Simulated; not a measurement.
Superlattices of relaxed bulk AlAs (F-43m, 23.49 Å³/atom, gap on the mesh 1.50 eV) and InAs in the same structure; m/n counts planes of the exchanged element, first for AlAs. Cell and atoms are relaxed, and the formation energy counts from both relaxed end members.

All numbers below come from DFT PBE, scalar-relativistic, plane waves, PAW.

Cutoff 420 eV, Gaussian smearing of 0.10 eV, energies at zero smearing, symmetry of each start kept, no spin polarisation.

```
          start atoms k mesh formation energy (meV/atom) volume (Å³/atom) gap on the mesh (eV)
3/3 along [001]     12    8×8×2                         19.8             26.36                  0.36
1/3 along [001]      8    8×8×4                         14.1             27.92                     0
4/2 along [111]     12  12×12×2                         26.4             25.42                  0.47
1/1 along [001]      4    8×8×6                         15.6             26.31                  0.48
```

Small energy differences in metals hang on the k mesh (about 10 mJ/m² or 1 to 2 meV/atom on the mesh of the relaxation).

Run times: 9 timed runs behind this took 1.9 s to 2.2 min of wall time each (median 29 s), on 1 to 2 threads of Arm Neoverse V1 or Intel Xeon 6975P-C (Granite Rapids), where recorded. Some hosts were shared, so the times are rough. The program was a development build.
